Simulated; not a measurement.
# SnPt: the effect of functional

SnPt:

```
Pt Sn
1.0
     4.04597    0.00000    0.00000
    -2.02298    3.50391    0.00000
     0.00000    0.00000    5.36697
Pt Sn
2 2
Direct
  0.00000 0.00000 0.50000
  0.00000 0.00000 0.00000
  0.66667 0.33333 0.75000
  0.33333 0.66667 0.25000
```

The cell isn't the ideal one: volume scaled by 0.96.

Alike in all runs:

```yaml
Program: an electronic-structure code
Task: single point
Potentials_or_basis: all-electron LAPW, scalar-relativistic
Cutoff: 271 eV (chosen from the basis error)
Basis_error_allowed: 0.002 eV/atom
k_mesh: 8 × 8 × 5
Occupations: fermi-dirac, width 0.05 eV
Spin: no spin polarisation
```

```csv
functional,pressure (GPa)
LDA,5.1
PBEsol,8.7
r2SCAN,?
```

Task: What does the run with functional r2SCAN give?

Result: Pressure 11.2 GPa.

Timing: 3 timed runs behind this (inputs of 4 atoms) took 12 to 15 s of wall time each, on 2 threads of Intel Xeon 6975P-C (Granite Rapids). The hosts were shared, so the times are rough. The program was a development build.
